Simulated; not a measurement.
# B (alpha): from the first guess to the electronic structure

What volume does B (alpha) take, and is it a metal or an insulator at this level? The pressure is brought towards zero step by step, and the electronic structure follows. The run doesn't test whether this is the element's stable form.

Method: DFT PBE, scalar-relativistic, plane waves, PAW.

### 1 The system as given

It takes space group R-3m (No. 166, trigonal). The conventional cell has a = 4.908 Å, b = 4.908 Å, c = 12.566 Å, α = 90.00°, β = 90.00°, γ = 120.00°. B (site symmetry m) has 6 B at 1.71 to 1.79 Å as nearest neighbours. Around B (site symmetry m) lie 7 B at 1.78 to 2.02 Å.

As a file:

```cif
data_structure
_symmetry_space_group_name_H-M 'P 1'
_symmetry_Int_Tables_number 1
_cell_length_a 5.0570
_cell_length_b 5.0570
_cell_length_c 5.0570
_cell_angle_alpha 58.060
_cell_angle_beta 58.060
_cell_angle_gamma 58.060
_cell_volume 87.38
loop_
_atom_site_label
_atom_site_type_symbol
_atom_site_fract_x
_atom_site_fract_y
_atom_site_fract_z
_atom_site_occupancy
B1 B 0.01040 0.65729 0.01040 1
B2 B 0.01040 0.01040 0.65729 1
B3 B 0.65729 0.01040 0.01040 1
B4 B 0.98960 0.34271 0.98960 1
B5 B 0.98960 0.98960 0.34271 1
B6 B 0.34271 0.98960 0.98960 1
B7 B 0.22060 0.63230 0.22060 1
B8 B 0.22060 0.22060 0.63230 1
B9 B 0.63230 0.22060 0.22060 1
B10 B 0.77940 0.36770 0.77940 1
B11 B 0.77940 0.77940 0.36770 1
B12 B 0.36770 0.77940 0.77940 1
```

### 2 Full relaxation

The input, input.yaml:

```yaml
crystal:
  lattice:
    - [2.454, 1.4168175606, 4.18853]
    - [-2.454, 1.4168175606, 4.18853]
    - [0.0, -2.8336351212, 4.18853]
  atoms:
    - { symbol: B, position: [0.0104, 0.65729, 0.0104] }
    - { symbol: B, position: [0.0104, 0.0104, 0.65729] }
    - { symbol: B, position: [0.65729, 0.0104, 0.0104] }
    - { symbol: B, position: [0.9896, 0.34271, 0.9896] }
    - { symbol: B, position: [0.9896, 0.9896, 0.34271] }
    - { symbol: B, position: [0.34271, 0.9896, 0.9896] }
    - { symbol: B, position: [0.2206, 0.6323, 0.2206] }
    - { symbol: B, position: [0.2206, 0.2206, 0.6323] }
    - { symbol: B, position: [0.6323, 0.2206, 0.2206] }
    - { symbol: B, position: [0.7794, 0.3677, 0.7794] }
    - { symbol: B, position: [0.7794, 0.7794, 0.3677] }
    - { symbol: B, position: [0.3677, 0.7794, 0.7794] }
basis:
  ecutwfc: 420
  ecutrho_ratio: 4
kpoints:
  mp_grid: { grid: [8, 8, 8] }
hamiltonian:
  xc: pbe
scf:
  occupations: { method: gaussian, width: 0.05 }
output:
  forces: true
  stress: true
  eigenvalues: true
relax:
  f_tol: 0.01
  max_steps: 60
  cell: { stress_tol: 0.04 }
```

The runs that follow: A single point with the electronic structure.

Q: Predict the outcome of this session. Wanted: space group; conventional cell; volume; pressure; gap.

**Answer**, as computed:

```
         quantity                                                                        value
      space group                                                               R-3m (No. 166)
conventional cell  a = 4.899 Å, b = 4.899 Å, c = 12.546 Å, α = 90.00°, β = 90.00°, γ = 120.00°
           volume                                                                7.243 Å³/atom
         pressure                                                                    -0.01 GPa
              gap                                                1.47 eV on the path, indirect
```

In words: Over the one relaxation shown the cell moved from 7.28 to 7.24 Å³/atom, a change of -0.5 %, where the pressure is zero within 0.01 GPa. The valence top lies at T and the conduction bottom at F, 1.47 eV higher: an indirect gap; the top 1 eV of the valence band is led by B 2p (95 % of the projected weight), the lowest 0.3 eV of the conduction band by B 2p (81 % of the projected weight). It is the Kohn-Sham gap of a semilocal functional; such gaps usually fall short of measured ones. A measured lattice constant a of B is 4.9085 Å (90 K; “The Effects of Chemical Bonding at Subatomic Resolution: A Case Study on α-Boron”, 2021, pmc:8303496); the calculated 4.899 Å misses it by -0.2 %. 2 values of this kind are on record (4.9085 to 4.9168 Å); this one was drawn at random, those with a stated uncertainty first. The calculation is for 0 K without zero-point motion. A measured lattice constant c of B is 12.5697 Å (90 K; “The Effects of Chemical Bonding at Subatomic Resolution: A Case Study on α-Boron”, 2021, pmc:8303496); the calculated 12.546 Å misses it by -0.2 %. 2 values of this kind are on record (12.5697 to 12.5927 Å); this one was drawn at random, those with a stated uncertainty first.

**Sources of the measured values.**

Α-Boron is a slightly deformed cubic close packing of B₁₂ icosahedra, in which polar atoms form short, strong two-centre bonds to neighbouring icosahedra and equatorial atoms form weaker three-centre bonds that each link three icosahedra [1]. The cell is given here in the hexagonal setting with 36 atoms; the primitive rhombohedral cell holds one icosahedron.

At 90 K, single-crystal X-ray diffraction on a crystal grown from a Pt–B mixture at high pressure gives a = 4.9085 ± 0.0002 Å, c = 12.5697 ± 0.0005 Å and a cell volume of 262.27 ± 0.02 Å³ [1]. At room temperature the same technique gives a = 4.9168 ± 0.0001 Å and c = 12.5927 ± 0.0003 Å [2]. Both axes are thus longer than at 90 K by a little under 0.2%, many times the quoted uncertainties. The 90 K cell is the closer match to a static calculation, though zero-point motion of the light boron atoms still expands it.

The polar–polar bond between icosahedra measures 1.66879 ± 0.00014 Å at 90 K [1] and 1.67170 ± 0.00011 Å at room temperature [2], both from multipolar refinements. Earlier work quoted in [1] gives 1.6676 ± 0.0004 Å from synchrotron powder diffraction with maximum-entropy analysis, taken some 10 K above the 90 K study [2], and 1.6733 ± 0.0005 Å from a single crystal [1].

For the equatorial–equatorial contact, the multipolar refinements give 2.00945 ± 0.00019 Å at 90 K [1] and 2.01316 ± 0.00013 Å at room temperature [2]. The same earlier powder and single-crystal studies give 2.0105 ± 0.0004 Å and 2.0144 ± 0.0003 Å [1].

The 90 K lengths are described as agreeing very well with the earlier ones [1]. Even so, the values span about 0.006 Å for the polar bond and 0.005 Å for the equatorial one, well beyond the stated uncertainties. The step from 90 K to room temperature equals about half of the first span and three-quarters of the second. The earlier single-crystal lengths exceed even the room-temperature ones, so warming to room temperature does not by itself account for them.

Two values of the B 1s level come from elemental boron in general: 188.11 eV for the B–B component of bulk boron with 285 eV photons [5], and 187.5 eV for a reference calibrated to C 1s at 285 eV [6]. These serve only as a coarse guide.

Raman lines between 154 and 1169 cm⁻¹ from laser-deposited films on Si(100) are assigned to β₁₂ and χ₃ borophene [4], and a density of 2.29 ± 0.02 g/cm³ belongs to sintered β-boron [3]. Neither describes α-boron.

Sources

[1] "The Effects of Chemical Bonding at Subatomic Resolution: A Case Study on α-Boron" (2021, doi:10.3390/molecules26144270)
[2] "HTD2: a single-crystal X-ray diffractometer for combined high-pressure/low-temperature experiments at laboratory scale" (2022, doi:10.1107/S160057672200766X)
[3] "Polycrystalline {\gamma}-boron: As hard as polycrystalline cubic boron nitride" (2012, arXiv:1203.1748)
[4] "Influence of plasma kinetic energy during the pulsed laser deposition of borophene films on silicon (100)" (2023, doi:10.1039/d3ra04601j)
[5] "Adsorption of Atomic Hydrogen on Hydrogen Boride Sheets Studied by Photoelectron Spectroscopy" (2024, doi:10.3390/ma17194806)
[6] "Evaluating Electrolyte–Anode Interface Stability in Sodium All-Solid-State Batteries" (2022, doi:10.1021/acsami.2c12759)

“The Effects of Chemical Bonding at Subatomic Resolution: A Case Study on α-Boron”, 2021, pmc:8303496 reports, for a bulk crystal of B at 90 K: lattice constant a 4.9085 ± 0.0002 Å; lattice constant c 12.5697 ± 0.0005 Å.

Wall-clock times with 12 atoms in the input: PBE single point, 5.4 s; PBE cell relaxation, 9.1 s. They ran on 8 threads (processor not recorded). The times give a sense of scale, and aren't a controlled comparison. The program was a development build.
